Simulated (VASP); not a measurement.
A run of VASP 6.6.1:

The input INCAR:

```
ALGO = Normal ; EDIFF = 1E-6
ENCUT = 600 ; GGA = PE
ISIF = 2 ; ISMEAR = 0
ISPIN = 2 ; LASPH = T
LCHARG = T ; LELF = T
LMAXMIX = 6 ; LORBIT = 11
LREAL = F ; LVHAR = T
LWAVE = F ; MAGMOM = 0 0 2 0 0 0 0 0
NELM = 150 ; PREC = Accurate
SIGMA = 0.05
```

KPOINTS

```
k-points
0
Gamma
  7 7 3
```

The input POSCAR:

```
PrBi2BrO4
1.0
    3.9375000000      0.0000000000      0.0000000000
    0.0000000000      3.9375000000      0.0000000000
    0.0000000000      0.0000000000      9.2310000000
Bi Pr Br O
2 1 1 4
Cartesian
    1.9687500000      1.9687500000      2.5532946000
    1.9687500000      1.9687500000      6.6777054000
    0.0000000000      0.0000000000      0.0000000000
    0.0000000000      0.0000000000      4.6155000000
    0.0000000000      1.9687500000      1.4769600000
    1.9687500000      0.0000000000      1.4769600000
    0.0000000000      1.9687500000      7.7540400000
    1.9687500000      0.0000000000      7.7540400000
```

Potentials or basis: VASP PAW PBE potentials, release 64 (Bi_d, Pr_3, Br, O), 4f in core.

Run with:

```console
$ cat potpaw_PBE.64/Bi_d/POTCAR potpaw_PBE.64/Pr_3/POTCAR potpaw_PBE.64/Br/POTCAR potpaw_PBE.64/O/POTCAR > POTCAR
$ mpirun -np 1 vasp_std > vasp.out
```

Hardware: 1 thread of Intel(R) Xeon(R) Platinum 8488C (Sapphire Rapids) (shared host).

Problem. How long does it take, and how much memory?

Solution. Wall time 4.5 min on 1 thread of Intel(R) Xeon(R) Platinum 8488C (Sapphire Rapids), on a shared host, peak memory 0.49 GiB. Counts: scf iterations 17, k points 20.
